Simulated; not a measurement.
## CaSi under changes of volume

One of the cells (24.217 Å³/atom); the others are scaled copies at fixed shape and fractional positions:

```xyz
4
Lattice="2.2950 -5.3975 0.0000 2.2950 5.3975 0.0000 0.0000 0.0000 3.9100" Properties=species:S:1:pos:R:3 pbc="T T T"
Ca    2.2950    1.5113    0.9775
Ca    2.2950   -1.5113    2.9325
Si    2.2950    4.6418    0.9775
Si    2.2950   -4.6419    2.9325
```

| Quantity | Value |
| --- | --- |
| Program | unnamed code |
| Functional | PBEsol |
| Potentials or basis | built-in PAW |
| Cutoff | 420 eV (not typed: the program's choice for these potentials) |
| k mesh | 6 × 6 × 7 |
| Occupations | fermi-dirac, width 0.05 eV |
| Spin | no spin polarisation |

| volume (Å³/atom) | energy over the lowest point (meV/atom) | pressure (GPa) | largest force (eV/Å) |
| --- | --- | --- | --- |
| 22.764 | 0.00 | 0.6 | 0.060 |
| 23.248 | 0.03 | -0.6 | 0.111 |
| 23.733 | 3.64 | -1.7 | 0.157 |
| 24.217 | 10.48 | -2.7 | 0.199 |
| 24.701 | 20.19 | -3.7 | 0.238 |
| 25.186 | 32.49 | -4.5 | 0.274 |
| 25.670 | ? | ? | ? |

What does the run at 25.670 Å³/atom give?

Energy over the lowest point 47.09 meV/atom; pressure -5.2 GPa; largest force 0.307 eV/Å.

Worked out: A Birch-Murnaghan fit of order 3 (a polynomial in V^(-2/3)) to the other rows has its minimum at 23.00 Å³/atom with B0 = V·E''(V) = 60 GPa and B' = 4.3 at fixed shape and positions, which overstates the stiffness. It gives 47.07 meV/atom at 25.670 Å³/atom, against the run's 47.09, and -dE/dV = -5.2 GPa, against -5.2.

Energies are extrapolated to zero smearing.

Caveats: the PAW data sets come from PBE, with cores solved anew for the run's functional, which leaves a small shift of forces and pressure.

Cost: 7 timed runs behind this (PBEsol single point; inputs of 4 atoms) took 3.5 to 5.1 s of wall time each (median 4.3 s), on one thread of Intel Xeon at 2.3 GHz. Launch command: `dft run input.yaml --threads 1 --pin off --max-ram 3584MiB --backend cpu --events-out ev --progress --plain --runs-dir out`. The hosts were shared, so the times are rough. The program was a development build.
